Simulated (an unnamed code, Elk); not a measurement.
# unnamed-code LAPW against Elk on NiO₂

```
CELL_PARAMETERS angstrom
2.79878 0.00000 0.00000
-1.39939 2.42382 0.00000
0.00000 0.00000 4.61827
ATOMIC_POSITIONS crystal
Ni 0.00000 0.00000 0.50000
O 0.66667 0.33333 0.70604
O 0.33333 0.66667 0.29396
```

Atom numbers follow the list: Ni1, O2, O3.

The cell is the one relaxed in the Materials Project (mp-510753), not relaxed further here; entries there can be hypothetical.

Levels of theory: DFT, PBE, all-electron LAPW, scalar-relativistic (unnamed code); DFT, PBE, all-electron APW+lo, Dirac cores, scalar-relativistic bands (Elk 11.2.3 with local patches).

For LAPW: a Γ-centred 11×11×6 k mesh, Fermi–Dirac smearing of 0.02 eV, basis error target 1 meV/atom, no spin polarisation. Elk uses a Γ-centred 10×10×5 k mesh, Fermi–Dirac smearing of 0.0136 eV, R·Kmax = 8 on the mean sphere radius, lmax = 10.

Levels are in eV from the valence-band top of each run, named by the unnamed code's filling and matched by band index.

```csv
quantity,unnamed code,Elk,difference
band gap (eV),0.959,1.013,+0.054
"third level below zero at A (0.000, 0.000, 0.500)",-1.089,-1.092,-0.003
"highest filled level at A (0.000, 0.000, 0.500)",-0.122,-0.104,+0.018
"lowest empty level at A (0.000, 0.000, 0.500)",2.273,2.275,+0.002
"third level below zero at K (0.333, 0.333, 0.000)",-1.808,-1.809,-0.001
"highest filled level at K (0.333, 0.333, 0.000)",-0.731,-0.726,+0.005
"lowest empty level at K (0.333, 0.333, 0.000)",1.366,1.366,0.000
"third level below zero at M (0.500, 0.000, 0.000)",-1.723,-1.731,-0.008
"highest filled level at M (0.500, 0.000, 0.000)",-1.012,-1.007,+0.005
"lowest empty level at M (0.500, 0.000, 0.000)",1.614,1.608,-0.006
Vzz at Ni1 (10²¹ V/m²; the unnamed code by crystal-made datasets),-2.314,-1.727,+0.587
Vzz at O2 (10²¹ V/m²; the unnamed code by crystal-made datasets),-3.308,-3.419,-0.111
```

Task: How closely do the listed levels (all under 8 eV) agree, and where least?

Result: On average within 5 meV; the largest difference is 18 meV, for the highest filled level at A (0.000, 0.000, 0.500). Mesh, smearing or basis can differ between the runs, so the differences give a measure of numerical error and don't rank the programs.

Wall-clock times with 3 atoms in the input: unnamed code (2 runs), 30 to 49 s each. They ran on one thread (processor not recorded). The times give a sense of scale. The unnamed code was a development build.
